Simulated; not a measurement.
# LiO (P4/mmm): notebook

The runs below take LiO through single point, equation of state, with LDA.

Everything below comes from runs of the program. Logs are shortened: lines on timing, memory, paths and dates and some standing lists are left out, and cuts for length are marked.

## Step 1: The structure

It takes space group P4/mmm (No. 123, tetragonal). Conventional cell: a = 2.672 Å, b = 2.672 Å, c = 2.132 Å, α = 90.00°, β = 90.00°, γ = 90.00°. Around O (site symmetry 4/mmm) lie 2 O at 2.13 Å and 8 Li at 2.17 Å. Around Li (site symmetry 4/mmm) lie 2 Li at 2.13 Å and 8 O at 2.17 Å.

The cell comes from a database or a generator and needn't be the stable form of this composition.

## Step 2: Single point, LDA, 7.15 Å³/atom (volume scaled by 0.94)

Contents of input.yaml:

```yaml
crystal:
  lattice:
    - [2.6170681256, 0.0, 0.0]
    - [0.0, 2.6170681256, 0.0]
    - [0.0, 0.0, 2.0883619926]
  atoms:
    - { symbol: O, position: [0.5, 0.5, 0.5] }
    - { symbol: Li, position: [0.0, 0.0, 0.0] }
hamiltonian:
  xc: lda
  pseudopotentials: { kind: paw }
kpoints:
  mp_grid: { grid: [10, 10, 12] }
scf:
  occupations: { method: fermi_dirac, width: 0.05 }
output:
  forces: true
  stress: true
  eigenvalues: true
```

Potentials or basis: built-in PAW.

On the command line:

```console
> dft run input.yaml --threads 2 --pin off --max-ram 5632MiB --backend cpu --events-out ev --progress --plain --runs-dir out
```

What it wrote:

```text
Warning: RAYON_NUM_THREADS=2 ignored (pool sized by the plan → 2); use --threads N
Engine: dft, x86_64-unknown-linux-gnu
Pseudopotentials: kind: paw
Pseudopotential: O, paw, valence charge 6, recommended cutoff 420 eV (normal), O.paw
Pseudopotential: Li, paw, valence charge 3, recommended cutoff 420 eV (normal), Li.paw
Functional definition: SPW92
  exchange = slater_x
  correlation = pw_c
Crystal: 2 atoms, lattice volume = 14.303 Å³
Basis set: ecut = 420 eV, 275 PW (Γ)
Bands: 9, of which v1, the nominal top of the filled ones, is band 5 counted from 1 (4 counted from 0)
Symmetry: 16 space group operations
Space group: P4/mmm (ITA 123), of the structure as read, at distance tolerance 2.4e-5 Å
k-points: 147 of 1200
Non-local potential: O, projectors of the file, l = 0: 2, l = 1: 2, l = 2: 1
Non-local potential: Li, projectors of the file, l = 0: 3, l = 1: 2, l = 2: 1
PAW form: soft (Blöchl's): semilocal exchange-correlation on the pseudo side does not see the compensation charge
PAW frozen core: O, regenerated for the run's functional, and the local potential with it (the file was generated under x = pbe(κ = 0.804, μ = 0.2195149727645171), c = pbe(β = 0.06672455060314922))
PAW one-centre angular grid: O, 110 points (default); XC on 64 Gauss nodes
PAW one-centre angular grid: Li, 110 points (default); XC on 64 Gauss nodes
Initial density: superposition of atomic densities (neutral atoms: chi_scale 0, normalization atom), corrected by the library's trained network
Initial wavefunctions: pseudopotential atomic-orbital guess
Functional: x = slater, c = lda
SCF iter   1: F=—  HF=-756.602361 eV  |F-HF|=—  |Δ(HF+E_count)|=         —  Δρ=1.83e-2  dr2=2.88e-2  ethr=1.77e-3  ⟨swp⟩=4.6  Hψ=8017  notcnv=0
preconditioner: auto → none  [metal: Δε(μ)=0.034 eV  Ē_g=20.315 eV  σ=0.050 eV  W_gap=0.17  n_scr=4 (ndim 8)  ℏωp=26.0 eV  f_vac=0.000  D(μ)=0.97/eV (n_scr^D=10)  sad-step TF]
SCF iter   2: F=—  HF=-756.589560 eV  |F-HF|=—  |Δ(HF+E_count)|=   1.28e-2  Δρ=7.17e-3  dr2=4.46e-3  ethr=3.20e-4  ⟨swp⟩=2.0  Hψ=3058  notcnv=0  defer=34
SCF iter   3: F=—  HF=-756.587417 eV  |F-HF|=—  |Δ(HF+E_count)|=   2.14e-3  Δρ=1.20e-3  dr2=1.26e-4  ethr=4.95e-5  ⟨swp⟩=2.4  Hψ=2265  notcnv=0  defer=37
SCF iter   4: F=—  HF=-756.587402 eV  |F-HF|=—  |Δ(HF+E_count)|=   1.52e-5  Δρ=4.48e-4  dr2=1.35e-5  ethr=1.40e-6  ⟨swp⟩=1.7  Hψ=1489  notcnv=0  defer=37
SCF iter   5: F=—  HF=-756.587397 eV  |F-HF|=—  |Δ(HF+E_count)|=   4.69e-6  Δρ=4.40e-5  dr2=1.40e-7  ethr=1.50e-7  ⟨swp⟩=2.2  Hψ=1745  notcnv=0  defer=37
SCF iter   6: F=-756.587397 eV  HF=-756.587397 eV  |F-HF|=4.43e-10  |Δ(HF+E_count)|=   2.75e-8  Δρ=5.73e-6  dr2=2.16e-9  ethr=1.11e-9  ⟨swp⟩=4.7  Hψ=5102  notcnv=0
SCF 1 converged in 6 iterations: F = -756.587397 eV  dr2 = 2.16e-9
SCF converged after 6 iterations
Free energy (F): -756.587397 eV
Harris-Foulkes:  -756.587397 eV  (|F-HF|=4.43e-10)
Internal energy: -756.578761 eV  (E = F + TS)
E sigma→0 (E₀):  -756.583079 eV
Entropy (-TS):   -0.008636 eV (-4.318 meV/atom)
Fermi energy:    4.852850 eV
--- Per-component energies (eV) ---
  E_band       = -87.549245
  E_kinetic    = 194.372775
  E_local      = -371.859394  (includes V_loc(G=0)·N_el)
  E_nonlocal   = 17.315670
  E_hartree    = 113.442110
  E_xc         = -83.272010
  E_vxc        = -107.258013  (∫ρ·V_xc dr)
  E_paw        = -164.551894  (= ΣΔE_a)
  E_vpaw       = -47.006243  (= ΣTr[D̂ρ^β])
  E_aug_tail   = 0.002335  (compensation charges beyond the density's cutoff)
  E_ewald      = -462.125274
  E_core_change = 0.096921  (= ΣΔE_core)
  E_smearing   = -0.008636  (= −TS)
  E_closure    = -0.000000  (closes the sum)
  Σ components = -756.587397   (vs F -756.587397, Δ=0.00e0)
--- Forces (eV/Å), atoms counted from 1 ---
  atom   1  O      0.00000000    -0.00000000    -0.00000000
  atom   2  Li     0.00000000     0.00000000     0.00000000
  max |Σ_I F_I| component: 1.40e-29 eV/Å
--- Stress (GPa, compression-positive) ---
       -3.185977       0.000000       0.000000
        0.000000      -3.185977       0.000000
        0.000000       0.000000     -10.798874
  P = ⅓ Tr σ = -5.7236 GPa (-57.236 kbar)
--- Band table (eV; the first three rows and the last of 147) ---
  k-point 0: bands = ["-37.8373", "-13.5894", "3.4055", "3.4055", "6.7806", "13.9313", "19.5462", "24.0647", "24.0647"]
  k-point 1: bands = ["-37.8186", "-13.4589", "3.5056", "3.5056", "6.1811", "13.9643", "19.7836", "24.0924", "24.0924"]
  k-point 2: bands = ["-37.7673", "-13.0794", "3.7913", "3.7913", "4.6657", "13.9883", "20.4954", "24.1383", "24.1383"]
  k-point 146: bands = ["-37.4846", "-9.4179", "0.2840", "2.9000", "2.9000", "13.5808", "15.0274", "15.0274", "29.5284"]
```

Wall time 0.5 s (2 threads of Intel Xeon 6975P-C (Granite Rapids), shared host); peak memory 0.34 GiB.

Results:

```yaml
Free_energy: -756.5874 eV
Pressure: -5.7 GPa
Band_gap_on_the_k_mesh: none (metal or under the smearing width)
```

Caveat: the pressure holds a Pulay correction of +1.1 GPa for the finite cutoff; an odd number of electrons without spin polarisation forces a metal; a magnetic or distorted state may lie lower; the PAW data sets come from PBE, with cores solved anew for the run's functional, which leaves a small shift of forces and pressure.

## Step 3: Single point, LDA, 7.30 Å³/atom (volume scaled by 0.96)

Changes to input.yaml since step 2:

```diff
@@ -2,5 +2,5 @@
   lattice:
-    - [2.6170681256, 0.0, 0.0]
-    - [0.0, 2.6170681256, 0.0]
-    - [0.0, 0.0, 2.0883619926]
+    - [2.63549879, 0.0, 0.0]
+    - [0.0, 2.63549879, 0.0]
+    - [0.0, 0.0, 2.1030692518]
   atoms:
```

Potentials or basis: built-in PAW.

On the command line:

```console
> dft run input.yaml --threads 2 --pin off --max-ram 5632MiB --backend cpu --events-out ev --progress --plain --runs-dir out
```

Wall time 0.45 s (2 threads of Intel Xeon 6975P-C (Granite Rapids), shared host); peak memory 0.34 GiB.

Results (log left out):

* Free energy: -756.5746 eV
* Pressure: -7.7 GPa
* Band gap on the k mesh: none (metal or under the smearing width)

Caveat: the pressure holds a Pulay correction of +1.1 GPa for the finite cutoff; an odd number of electrons without spin polarisation forces a metal; a magnetic or distorted state may lie lower; the PAW data sets come from PBE, with cores solved anew for the run's functional, which leaves a small shift of forces and pressure.

## Step 4: Single point, LDA, 7.46 Å³/atom (volume scaled by 0.98)

Changes to input.yaml since step 3:

```diff
@@ -2,5 +2,5 @@
   lattice:
-    - [2.63549879, 0.0, 0.0]
-    - [0.0, 2.63549879, 0.0]
-    - [0.0, 0.0, 2.1030692518]
+    - [2.6536752181, 0.0, 0.0]
+    - [0.0, 2.6536752181, 0.0]
+    - [0.0, 0.0, 2.117573636]
   atoms:
```

On the command line:

```console
> dft run input.yaml --threads 2 --pin off --max-ram 5632MiB --backend cpu --events-out ev --progress --plain --runs-dir out
```

Run time: 0.45 s. Hardware: 2 threads of Intel Xeon 6975P-C (Granite Rapids), shared host; peak memory 0.34 GiB.

Results (log left out):

- Free energy: -756.5585 eV
- Pressure: -9.4 GPa
- Band gap on the k mesh: none (metal or under the smearing width)

Caveat: the pressure holds a Pulay correction of +1.1 GPa for the finite cutoff; an odd number of electrons without spin polarisation forces a metal; a magnetic or distorted state may lie lower; the PAW data sets come from PBE, with cores solved anew for the run's functional, which leaves a small shift of forces and pressure.

## Step 5: Single point, LDA, 7.61 Å³/atom

Changes to input.yaml since step 4:

```diff
@@ -2,5 +2,5 @@
   lattice:
-    - [2.6536752181, 0.0, 0.0]
-    - [0.0, 2.6536752181, 0.0]
-    - [0.0, 0.0, 2.117573636]
+    - [2.671606, 0.0, 0.0]
+    - [0.0, 2.671606, 0.0]
+    - [0.0, 0.0, 2.131882]
   atoms:
```

On the command line:

```console
> dft run input.yaml --threads 2 --pin off --max-ram 5632MiB --backend cpu --events-out ev --progress --plain --runs-dir out
```

It took 0.57 s on 2 threads of Intel Xeon 6975P-C (Granite Rapids), shared host; peak memory 0.32 GiB.

It converged, with:

```yaml
Free_energy: -756.5391 eV
Pressure: -10.9 GPa
Band_gap_on_the_k_mesh: none (metal or under the smearing width)
```

Caveat: the pressure holds a Pulay correction of +1.1 GPa for the finite cutoff; an odd number of electrons without spin polarisation forces a metal; a magnetic or distorted state may lie lower; the PAW data sets come from PBE, with cores solved anew for the run's functional, which leaves a small shift of forces and pressure.

## Step 6: Single point, LDA, 7.76 Å³/atom (volume scaled by 1.02)

Changes to input.yaml since step 5:

```diff
@@ -2,5 +2,5 @@
   lattice:
-    - [2.671606, 0.0, 0.0]
-    - [0.0, 2.671606, 0.0]
-    - [0.0, 0.0, 2.131882]
+    - [2.6892992706, 0.0, 0.0]
+    - [0.0, 2.6892992706, 0.0]
+    - [0.0, 0.0, 2.1460008353]
   atoms:
```

Potentials or basis: built-in PAW.

On the command line:

```console
> dft run input.yaml --threads 2 --pin off --max-ram 5632MiB --backend cpu --events-out ev --progress --plain --runs-dir out
```

Wall time 0.46 s (2 threads of Intel Xeon 6975P-C (Granite Rapids), shared host); peak memory 0.34 GiB.

Results (log left out):

| Quantity | Value |
| --- | --- |
| Free energy | -756.5170 eV |
| Pressure | -12.3 GPa |
| Band gap on the k mesh | none (metal or under the smearing width) |

Caveat: the pressure holds a Pulay correction of +1.1 GPa for the finite cutoff; an odd number of electrons without spin polarisation forces a metal; a magnetic or distorted state may lie lower; the PAW data sets come from PBE, with cores solved anew for the run's functional, which leaves a small shift of forces and pressure.

## Step 7: Single point, LDA, 7.91 Å³/atom (volume scaled by 1.04)

Changes to input.yaml since step 6:

```diff
@@ -2,5 +2,5 @@
   lattice:
-    - [2.6892992706, 0.0, 0.0]
-    - [0.0, 2.6892992706, 0.0]
-    - [0.0, 0.0, 2.1460008353]
+    - [2.7067627422, 0.0, 0.0]
+    - [0.0, 2.7067627422, 0.0]
+    - [0.0, 0.0, 2.1599362961]
   atoms:
```

On the command line:

```console
> dft run input.yaml --threads 2 --pin off --max-ram 5632MiB --backend cpu --events-out ev --progress --plain --runs-dir out
```

It took 0.45 s on 2 threads of Intel Xeon 6975P-C (Granite Rapids), shared host; peak memory 0.34 GiB.

Results (log left out):

```yaml
Free_energy: -756.4925 eV
Pressure: -13.5 GPa
Band_gap_on_the_k_mesh: none (metal or under the smearing width)
```

Caveat: the pressure holds a Pulay correction of +1.0 GPa for the finite cutoff; an odd number of electrons without spin polarisation forces a metal; a magnetic or distorted state may lie lower; the PAW data sets come from PBE, with cores solved anew for the run's functional, which leaves a small shift of forces and pressure.

## Step 8: Single point, LDA, 8.06 Å³/atom (volume scaled by 1.06)

Changes to input.yaml since step 7:

```diff
@@ -2,5 +2,5 @@
   lattice:
-    - [2.7067627422, 0.0, 0.0]
-    - [0.0, 2.7067627422, 0.0]
-    - [0.0, 0.0, 2.1599362961]
+    - [2.7240037341, 0.0, 0.0]
+    - [0.0, 2.7240037341, 0.0]
+    - [0.0, 0.0, 2.1736942231]
   atoms:
@@ -19 +19,5 @@
   eigenvalues: true
+  write_density: true
+  write_potential: true
+  elf: true
+  volumetric_format: npy
```

On the command line:

```console
> dft run input.yaml --threads 2 --pin off --max-ram 5632MiB --backend cpu --events-out ev --progress --plain --runs-dir out
```

Wall time 0.58 s (2 threads of Intel Xeon 6975P-C (Granite Rapids), shared host); peak memory 0.34 GiB.

It converged, with:

```
Free energy            : -756.4658 eV
Pressure               : -14.6 GPa
Band gap on the k mesh : none (metal or under the smearing width)
```

Caveat: the pressure holds a Pulay correction of +1.0 GPa for the finite cutoff; an odd number of electrons without spin polarisation forces a metal; a magnetic or distorted state may lie lower; the PAW data sets come from PBE, with cores solved anew for the run's functional, which leaves a small shift of forces and pressure.

## Step 9: Equation of state, LDA

Potentials or basis: built-in PAW.

No new run: the results of the series are fitted here.

What came out:

```yaml
Equilibrium_volume: "6.79 Å³/atom (rough: see the caveat)"
Bulk_modulus_at_fixed_shape_and_positions: 122 GPa (rough)
```

Energy against volume, from the lowest point:
| volume (Å³/atom) | energy (meV/atom) |
| --- | --- |
| 7.152 | 0.00 |
| 7.304 | 6.39 |
| 7.456 | 14.47 |
| 7.608 | 24.17 |
| 7.760 | 35.19 |
| 7.912 | 47.46 |
| 8.065 | 60.81 |

Caveat: the minimum lies near or beyond the end of the volumes run; the cell was scaled at fixed shape and fractional positions, which overstates the stiffness of a crystal with free parameters, most of all of layers and chains.
